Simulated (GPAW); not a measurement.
Runs of GPAW 26.7.0 on Li. It takes space group Im-3m (No. 229, cubic). The conventional cell has a = 3.509 Å, b = 3.509 Å, c = 3.509 Å, α = 90.00°, β = 90.00°, γ = 90.00°. Li (site symmetry m-3m) is surrounded by 8 Li at 3.04 Å. 

```csv
task,level,potentials or basis,cell,smearing,optimizer,fmax,max steps,convergence,target pressure,gap on the mesh (eV),pressure (GPa),relaxed volume (Å³/atom)
relaxation of cell and atoms,RPBE+D3(BJ),"the program's PAW data sets (release 1.2.1) made for this functional, pw",relaxed,fermi-dirac 0.05 eV,FIRE,0.05 eV/Å,40,density=1e-05 forces=0.0001,-,none,0.5,-
relaxation of cell and atoms,RPBE+D4,"the program's PAW data sets (release 1.2.1) made for this functional, pw",relaxed to 10 GPa,fermi-dirac 0.05 eV,FIRE,0.02 eV/Å,60,density=1e-05 forces=0.0001,10 GPa,none,9.8,-
single point,LDA,"the program's PAW data sets (release 1.2.1) made for this functional, pw",as given,gaussian 0.02 eV,-,-,-,-,-,none,(b),-
relaxation of cell and atoms,PBE+D4,"GPAW PAW data sets (gpaw-data 1.2.1), pw",relaxed to -1 GPa,fermi-dirac 0.05 eV,BFGS,0.05 eV/Å,40,density=1e-05 forces=0.0001,-1 GPa,none,-0.9,-
relaxation of cell and atoms,revPBE+D3(BJ),"the program's PAW data sets (release 1.2.1) made for this functional, pw",relaxed,fermi-dirac 0.05 eV,FIRE,0.01 eV/Å,100,density=1e-05 forces=0.0001,-,none,0.1,17.44
single point,PBE,"GPAW PAW data sets (gpaw-data 1.2.1), pw",as given,gaussian 0.028 eV,-,-,-,-,-,none,-0.8,-
relaxation of cell and atoms,revPBE+D4,"the program's PAW data sets (release 1.2.1) made for this functional, pw",relaxed to -2 GPa,fermi-dirac 0.05 eV,LBFGS,0.05 eV/Å,100,density=1e-05 forces=0.0001,-2 GPa,none,-1.8,-
relaxation of cell and atoms,PBE+D3(BJ),"GPAW PAW data sets (gpaw-data 1.2.1), pw",relaxed,fermi-dirac 0.05 eV,BFGS,0.02 eV/Å,60,density=1e-05 forces=0.0001,-,none,0.0,(a)
relaxation of cell and atoms,BLYP+D3(BJ),"PAW data sets generated in the run's folder for this functional, pw",relaxed,fermi-dirac 0.05 eV,LBFGS,0.01 eV/Å,60,density=1e-05 forces=0.0001,-,none,0.0,15.77
relaxation of cell and atoms,PBEsol+D4,"PAW data sets generated in the run's folder for this functional, pw",relaxed,fermi-dirac 0.05 eV,BFGS,0.02 eV/Å,60,density=1e-05 forces=0.0001,-,none,0.0,20.09
relaxation of cell and atoms,BLYP+D4,"PAW data sets generated in the run's folder for this functional, pw",relaxed to 5 GPa,fermi-dirac 0.05 eV,LBFGS,0.02 eV/Å,40,density=1e-05 forces=0.0001,5 GPa,none,4.8,-
single point,PBE,"GPAW PAW data sets (gpaw-data 1.2.1), pw",as given,gaussian 0.027 eV,-,-,-,-,-,none,-0.8,-
```

Alike in all rows: no spin polarisation; k mesh 11 × 11 × 11; cutoff (eV) 800.

Question: Estimate the missing entries.

Answer: (a) 18.44; (b) -1.5.

Caveats: the real-space grid changes only in steps as the cell moves (some runs); pairwise dispersion overbinds metals, which lowers pressure and volume (some runs); the volume moved by over 15 % at a fixed basis, so the end points are rough (some runs); the volume moved by -45 % from the deposited cell, more than functionals usually miss (some runs); the relaxation stopped at its first step, so nothing moved (some runs); the volume moved by -19 % from the deposited cell, more than functionals usually miss (some runs); the volume moved by -15 % from the deposited cell, more than functionals usually miss (some runs).

A gap of «none» marks a metal or a gap under the smearing width.

Run times: 12 timed runs behind this needed 4.1 s to 1.8 min of wall time each (median 17 s), on one thread of Arm Neoverse V1. Of these: LDA single point, 4.1 s; PBE+D4 cell relaxation, 6 s; revPBE+D4 cell relaxation, 16 s; BLYP+D4 cell relaxation, 25 s; RPBE+D3(BJ) cell relaxation, 30 s; RPBE+D4 cell relaxation, 1.8 min. Each time covers all that its run computed. The hosts were shared with other jobs.
